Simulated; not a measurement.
Crystal: I.

```
I
1.0
     0.00000    2.36560    3.90984
     2.19225    0.00000    3.90984
     2.19225    2.36560    0.00000
I
1
Direct
  0.00000 0.00000 0.00000
```

| Item | Value |
| --- | --- |
| Program | unnamed code |
| Task | relaxation of cell and atoms |
| Functional | revPBE |
| Potentials or basis | all-electron LAPW, scalar-relativistic |
| Basis error allowed | 0.001 eV/atom |
| k mesh | 9 × 9 × 9 |
| Occupations | fermi-dirac, width 0.05 eV |
| Spin | no spin polarisation |

At the start: volume 40.55 Å³/atom.

Q: How do energy, volume and symmetry change on relaxing?

A: Over 16 steps the energy falls by 70.4 meV/atom and the volume is 69.56 Å³/atom (+71.5 %); space group Fmmm (No. 69, to 0.05 Å).

The path:
```
step  energy change (eV)  largest force (eV/Å)  volume (Å³)
   1              0.0000                0.0000        40.55
   2             -0.0192                0.0000        43.03
   3             -0.0338                0.0000        45.47
   4             -0.0448                0.0000        47.50
   5             -0.0527                0.0000        49.52
   6             -0.0585                0.0000        51.59
   7             -0.0626                0.0000        53.66
   8             -0.0655                0.0000        55.70
   9             -0.0674                0.0000        57.72
  10             -0.0686                0.0000        59.73
  11             -0.0694                0.0000        61.75
  12             -0.0699                0.0000        63.78
  13             -0.0701                0.0000        65.82
  14             -0.0703                0.0000        67.87
  15             -0.0704                0.0000        69.56
  16             -0.0704                0.0000        69.56
```

Final structure:
```yaml
crystal:
  lattice:
    - [0.00000, 2.29320, 6.50453]
    - [2.33156, 0.00000, 6.50453]
    - [2.33156, 2.29320, 0.00000]
  atoms:
    - { symbol: I, position: [0.00000, 0.00000, 0.00000] }
```

Caveat: the volume moved by over 15 %; an odd number of electrons without spin polarisation forces a metal; a magnetic or distorted state may lie lower.

The revPBE cell relaxation behind this took 5.1 min of wall time on one thread of Intel Xeon at 2.5 GHz (Skylake/Cascade Lake), with a peak memory of 0.37 GiB. Command: `dft run input.yaml --threads 1 --pin off --max-ram 3072MiB --backend cpu --events-out ev --progress --plain --runs-dir out`. The host was shared, and the program was a development build.
